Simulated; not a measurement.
**ZrRu: properties at the relaxed cell**

An exercise on one series of results from a longer session: the logs are not shown, and one member is left open.

Program: an electronic-structure code. Level of theory: DFT PBE, scalar-relativistic, plane waves, PAW. These are calculated values, not measurements.

1 further run of the same task is left out (set aside as unsound or not needed).

**The starting structure**

Symmetry: Pm-3m, No. 221, cubic system. Conventional cell: a = 3.270 Å, b = 3.270 Å, c = 3.270 Å, α = 90.00°, β = 90.00°, γ = 90.00°. Zr (site symmetry m-3m) is surrounded by 8 Ru at 2.83 Å. Around Ru (site symmetry m-3m) lie 8 Zr at 2.83 Å.

Structure file:

```
CELL_PARAMETERS angstrom
3.27013 0.00000 0.00000
0.00000 3.27013 0.00000
0.00000 0.00000 3.27013
ATOMIC_POSITIONS crystal
Zr 0.50000 0.50000 0.50000
Ru 0.00000 0.00000 0.00000
```

This cell was relaxed beforehand with the same method: volume 17.48 Å³/atom, gap on the mesh none (metal).

The first run:

Input file input.yaml:

```yaml
crystal:
  lattice:
    - [3.270126322, 0.0, 0.0]
    - [0.0, 3.270126322, 0.0]
    - [0.0, 0.0, 3.270126322]
  atoms:
    - { symbol: Zr, position: [0.5, 0.5, 0.5] }
    - { symbol: Ru, position: [0.0, 0.0, 0.0] }
basis:
  ecutwfc: 420
kpoints:
  mp_grid: { grid: [14, 14, 14] }
  band_path:
    path:
      - [[0.0, 0.0, 0.0], [0.0, 0.5, 0.0], [0.5, 0.5, 0.0], [0.0, 0.0, 0.0], [0.5, 0.5, 0.5], [0.0, 0.5, 0.0]]
      - [[0.5, 0.5, 0.5], [0.5, 0.5, 0.0]]
    npoints: 14
hamiltonian:
  xc: pbe
scf:
  occupations: { method: gaussian, width: 0.1 }
  n_extra_bands: 6
output:
  forces: true
  stress: true
  eigenvalues: true
  populations: true
  dos: { projected: true, de: 0.02, nscf_kmesh: { grid: [21, 21, 21] } }
  bader: true
  write_density: true
  write_potential: true
  elf: true
  volumetric_format: npy
```

On the command line:

```console
$ dft run input.yaml --threads 1 --pin off --max-ram 2560MiB --backend cpu --events-out ev --progress --plain --runs-dir out
```

Among the steps run: Static run: bands, density of states and charges; The cell as listed, for comparison; Volume × 0.97; The cell scaled to 1.03 of its volume; The cell scaled to 0.94 of its volume; Volume × 1.06; The cell scaled to 0.91 of its volume; The cell scaled to 1.10 of its volume; Volume × 0.88.

One table of the session follows, with a row left open; its other results are not shown here.

It belongs to the step «Equation of state». 

```
volume (Å³/atom)  energy above the lowest point (meV/atom)  pressure (GPa)
          15.387                                     177.6           30.30
          15.911                                      94.3           20.86
          16.436                                         ?               ?
          16.960                                       9.4            5.90
          17.485                                       0.0           -0.01
          18.009                                       8.5           -5.08
          18.534                                      32.4           -9.42
          19.233                                      84.4          -14.24
```

**Question.** Estimate the row for volume (Å³/atom) = 16.436.

Worked estimate for «energy above the lowest point (meV/atom)». A straight line through the neighbours (15.911, 94.3) and (16.960, 9.4) gives 94.3 + (9.4 − 94.3) × (16.436 − 15.911) / (16.960 − 15.911) = 51.8; a parabola fitted to 4 rows on both sides gives 39.5.

**Answer.** energy above the lowest point (meV/atom): 39.7; pressure (GPa): 12.80. In «energy above the lowest point (meV/atom)» the line misses by +12.1 and the parabola by -0.2.

Wall time of the runs with 2 atoms in the input, where recorded: PBE single point (9 runs), 3.7 to 27 s each on one thread of Intel Xeon Platinum 8259CL (Skylake/Cascade Lake); PBE cell relaxation, 12 s on one thread of Intel Xeon 6975P-C (Granite Rapids). The times give a sense of scale, and aren't a controlled comparison. The hosts were shared, so the times are rough. The program was a development build.
